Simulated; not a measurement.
Input and command of a plane-wave DFT calculation:

```yaml
crystal:
  lattice:
    - [4.4894356622, -1.65793526, 0.0063138035]
    - [4.4894356622, 1.65793526, 0.0063138035]
    - [-3.7104789711, 0.0, 6.6806224979]
  atoms:
    - { symbol: Nb, position: [0.8404092305, 0.8404092305, 0.7996352434] }
    - { symbol: Nb, position: [0.1595907695, 0.1595907695, 0.2003647566] }
    - { symbol: P, position: [0.5968822518, 0.5968822518, 0.899796165] }
    - { symbol: P, position: [0.4031177482, 0.4031177482, 0.100203835] }
    - { symbol: P, position: [0.1339083508, 0.1339083508, 0.5259732095] }
    - { symbol: P, position: [0.8660916492, 0.8660916492, 0.4740267905] }
basis:
  ecutwfc: 420
kpoints:
  mp_grid: { grid: [12, 12, 6] }
hamiltonian:
  xc: pbe
scf:
  occupations: { method: gaussian, width: 0.1 }
output:
  forces: true
  stress: true
  eigenvalues: true
relax:
  adjacent_minimum: "off"
  f_tol: 0.01
  max_steps: 30
  cell: { stress_tol: 0.1, fix: [volume] }
```

```bash
dft run input.yaml --threads 1 --pin off --max-ram 2560MiB --backend cpu --events-out ev --progress --plain --runs-dir out
```

Processor: Intel(R) Xeon(R) Processor @ 2.70GHz, 1 thread, on a host shared with other jobs.

Task: How long does it run, and how much memory does it take?

Result: About 3.5 min on 1 thread of Intel(R) Xeon(R) Processor @ 2.70GHz, on a shared host, peak memory 0.8 GiB. It solves 29 bands at 242 k points (the mesh reduced by the symmetry that the task leaves, which can be less than the crystal's) with about 1929 plane waves, in 32 SCF iterations over 5 ionic steps.
